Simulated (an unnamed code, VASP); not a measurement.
## MgS: VASP beside the unnamed code

The input INCAR:

```
SYSTEM = MgS
ALGO     = Fast           ! electronic algorithm
EDIFF    = 1E-6           ! SCF threshold, eV
ENCUT    = 520            ! plane-wave cutoff, eV
GGA      = PE             ! functional
ISIF     = 2              ! what is computed and relaxed
ISMEAR   = 0              ! smearing method
LASPH    = .TRUE.         ! aspherical terms in the spheres
LCHARG   = .FALSE.        ! write CHGCAR
LREAL    = .FALSE.        ! projectors in reciprocal space
LWAVE    = .FALSE.        ! write WAVECAR
NBANDS   = 16             ! bands
NELM     = 100            ! most SCF steps
PREC     = Accurate       ! precision mode
SIGMA    = 0.02           ! smearing width, eV
```

KPOINTS

```
k-points
0
G
  6 6 4
  0 0 0
```

POSCAR

```
MgS
1.0
    4.0546560487      0.0000000000      0.0000000000
   -2.0273280244      3.5114351418      0.0000000000
    0.0000000000      0.0000000000      6.4907642878
Mg S
2 2
Direct
    0.6666666667      0.3333333333      0.4970164499
    0.3333333333      0.6666666667      0.9970164499
    0.3333333333      0.6666666667      0.3779825501
    0.6666666667      0.3333333333      0.8779825501
```

Input for the unnamed code:

```yaml
crystal:
  lattice:
    - [4.0546560487, 0.0, 0.0]
    - [-2.0273280244, 3.5114351418, 0.0]
    - [0.0, 0.0, 6.4907642878]
  atoms:
    - { symbol: Mg, position: [0.6666666667, 0.3333333333, 0.4970164499] }
    - { symbol: Mg, position: [0.3333333333, 0.6666666667, 0.9970164499] }
    - { symbol: S, position: [0.3333333333, 0.6666666667, 0.3779825501] }
    - { symbol: S, position: [0.6666666667, 0.3333333333, 0.8779825501] }
basis:
  ecutwfc: 420
kpoints:
  mp_grid: { grid: [6, 6, 4] }
  band_path:
    path:
      - [[0.0, 0.0, 0.0], [0.5, 0.0, 0.0], [0.33333333, 0.33333333, 0.0], [0.0, 0.0, 0.0], [0.0, 0.0, 0.5], [0.5, 0.0, 0.5], [0.33333333, 0.33333333, 0.5], [0.0, 0.0, 0.5]]
      - [[0.5, 0.0, 0.5], [0.5, 0.0, 0.0]]
      - [[0.33333333, 0.33333333, 0.5], [0.33333333, 0.33333333, 0.0]]
    npoints: 14
hamiltonian:
  xc: pbe
scf:
  occupations: { method: gaussian, width: 0.02 }
  n_extra_bands: 10
output:
  forces: true
  stress: true
  eigenvalues: true
  populations: true
  dos: { projected: true, de: 0.02, nscf_kmesh: { grid: [9, 9, 6] } }
  bader: true
  write_density: true
  write_potential: true
  elf: true
  volumetric_format: npy
```

The cell comes from a database or a generator and needn't be the stable form of this composition.

Alike in both runs: task single point; functional PBE; k mesh 6 × 6 × 4; occupations gaussian, width 0.02 eV; no spin polarisation.

```csv
,VASP,unnamed code
version,VASP 6.6.1,unnamed code
potentials or method,"VASP PAW PBE potentials, release 64 (Mg, S)","scalar-relativistic, plane waves, PAW"
plane-wave cutoff (eV),520,420
valence electrons in the cell,16,32
```

```csv
,VASP,unnamed code,unnamed code less VASP
gap on the k mesh at the Fermi level (eV),3.37,3.38,+0.008
least direct gap on the mesh (eV),3.37,3.38,+0.008
pressure (GPa),-0.1,0.0,+0.15
```

The two sets of potentials don't hold the same shells in valence.

Expect the measured gap to be larger: semilocal functionals such as PBE lack the derivative discontinuity.

Cost of the runs:

|  | VASP | unnamed code |
| --- | --- | --- |
| wall time | not given | 48 s |
| run on | 1 core | 1 thread |
| processor | Intel Xeon Platinum 8259CL (Skylake/Cascade Lake) | Arm Neoverse V2 |
| launch command | `mpirun -np 1 vasp_std > vasp.out` | `dft run input.yaml --threads 1 --pin off --max-ram 2560MiB --backend cpu --events-out ev --progress --plain --runs-dir out` |

Each run was timed once on a host shared with other jobs, which can slow it. A run may also have computed things that aren't shown. The unnamed code was a development build.
